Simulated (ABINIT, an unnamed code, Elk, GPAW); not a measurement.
**Cost and result for the equilibrium volume of ZnAu**

The structure is cubic, space group Pm-3m (No. 221). Conventional cell: a = 3.147 Å, b = 3.147 Å, c = 3.147 Å, α = 90.00°, β = 90.00°, γ = 90.00°. Around Au (site symmetry m-3m) lie 8 Zn at 2.73 Å. Zn (site symmetry m-3m) is surrounded by 8 Au at 2.73 Å.

| rung | level | program and potentials | cutoff (eV) | k mesh | smearing | task | core time | chip | equilibrium volume (Å³/atom) | notes |
| --- | --- | --- | --- | --- | --- | --- | --- | --- | --- | --- |
| GGA | PBE | unnamed code, all-electron LAPW, scalar-relativistic | - | 8 × 8 × 8 | fermi-dirac 0.05 | equation of state | 53 s | Intel Xeon 6975P-C Granite Rapids | 16.21 | - |
| GGA | PBE | GPAW, GPAW PAW data sets (gpaw-data 1.2.1) | 600 | 8 × 8 × 8 | fermi-dirac 0.05 | equation of state | - | Arm Neoverse V1 | 16.26 | this data set often lies off other programs |
| GGA | PBEsol | unnamed code, all-electron LAPW, scalar-relativistic | - | 8 × 8 × 8 | fermi-dirac 0.05 | equation of state | 2.1 min | AMD EPYC 7R43 Zen 3 | 15.34 | - |
| GGA | PBEsol | ABINIT, JTH PAW PBE v2.0 | 599 | 6 × 6 × 6 | fermi-dirac 0.05 | relaxation of cell and atoms | - | Intel Xeon Platinum 8488C Sapphire Rapids | 15.32 | potentials made for PBE; 11.5 valence electrons an atom on average |
| LDA | LDA | ABINIT, PseudoDojo NC SR LDA v0.4.1 standard | 1088 | 6 × 6 × 6 | fermi-dirac 0.05 | relaxation of cell and atoms | - | Intel Xeon Platinum 8488C Sapphire Rapids | 14.80 | 19.5 valence electrons an atom on average |
| GGA | PBE | ABINIT, PseudoDojo NC SR PBE v0.4.1 standard | 1143 | 6 × 6 × 6 | fermi-dirac 0.05 | relaxation of cell and atoms | - | Intel Xeon Skylake/Cascade Lake | 16.19 | 19.5 valence electrons an atom on average |
| GGA | PBE | Elk, all-electron APW+lo, large basis | - | 8 × 8 × 8 | fermi-dirac 0.05 | equation of state | - | Arm Neoverse V1 | 16.20 | - |

Times are single runs on shared hosts and different chips, so they are rough; meshes, cutoffs and the tasks' sizes weigh on the time. All rows: no spin polarisation. Smearing widths are in eV. For a metal such meshes aren't converged. Meshes differ between rows, which moves values too. Meshes are those of the run's cell of 2 atoms unless a note names another. Relaxations start from the cell shown or near it and stop with a little pressure left. Runs on faulty files, with rough fits or with known faults for this quantity aren't shown. No row holds spin-orbit coupling.

By rung: LDA 14.80; GGA 15.32 to 16.26 (Å³/atom).
